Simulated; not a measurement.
# CsCl (Fm-3m), random displacements

All numbers below come from an electronic-structure code, DFT r2SCAN, scalar-relativistic, plane waves, PAW. Cutoff 500 eV, Γ-centred 4×4×4 k-points, Gaussian smearing of 0.05 eV. Spin–orbit coupling is left out, which matters for the heavy elements here. No spin polarisation. Energies are free energies at this smearing, counted from the undisturbed cell; pressure is positive in compression.

Zero of the scan (relaxed at this level; this rock-salt form isn't the usual structure):

```
CELL_PARAMETERS angstrom
7.01388 0.00000 0.00000
0.00000 -7.01388 0.00000
0.00000 0.00000 -7.01388
ATOMIC_POSITIONS crystal
Cs 0.00000 0.00000 0.00000
Cs 0.50000 0.50000 0.00000
Cs 0.50000 0.00000 0.50000
Cs 0.00000 0.50000 0.50000
Cl 0.50000 0.00000 0.00000
Cl 0.00000 0.50000 0.00000
Cl 0.00000 0.00000 0.50000
Cl 0.50000 0.50000 0.50000
```

The atoms are displaced (Å, in the unstrained cell):

| atom | ux | uy | uz |
| --- | --- | --- | --- |
| Cs1 | 0.134 | -0.102 | -0.555 |
| Cs2 | 0.011 | -0.169 | -0.136 |
| Cs3 | -0.220 | -0.038 | -0.022 |
| Cs4 | -0.021 | 0.233 | 0.183 |
| Cl5 | 0.075 | -0.291 | 0.174 |
| Cl6 | 0.201 | 0.166 | 0.212 |
| Cl7 | 0.111 | 0.003 | 0.034 |
| Cl8 | -0.293 | 0.197 | 0.109 |

Strain (Voigt, engineering shear): (-0.0116, 0.0638, 0.0505, -0.0298, -0.0167, 0.0747).

Problem. What are the energy change, the stress and the forces?

Solution. ΔE = 93.0 meV/atom; stress (xx, yy, zz, yz, xz, xy; compression positive) (0.49, -1.13, -0.28, 0.08, 0.04, -0.23) GPa; gap on the mesh 4.98 eV.
```csv
atom,Fx (eV/Å),Fy,Fz
Cs1,-0.10,-0.01,0.99
Cs2,0.20,0.07,0.24
Cs3,0.55,0.04,-0.12
Cs4,-0.34,-0.12,-0.20
Cl5,0.03,0.13,-0.21
Cl6,-0.24,-0.11,-0.16
Cl7,-0.51,0.12,-0.53
Cl8,0.41,-0.11,0.00
```

Of two timed runs behind this (r2SCAN single point; inputs of 8 atoms), the shorter needed 26 s of wall time and the longer 2.1 min, on one thread (processor not recorded). The program was a development build.
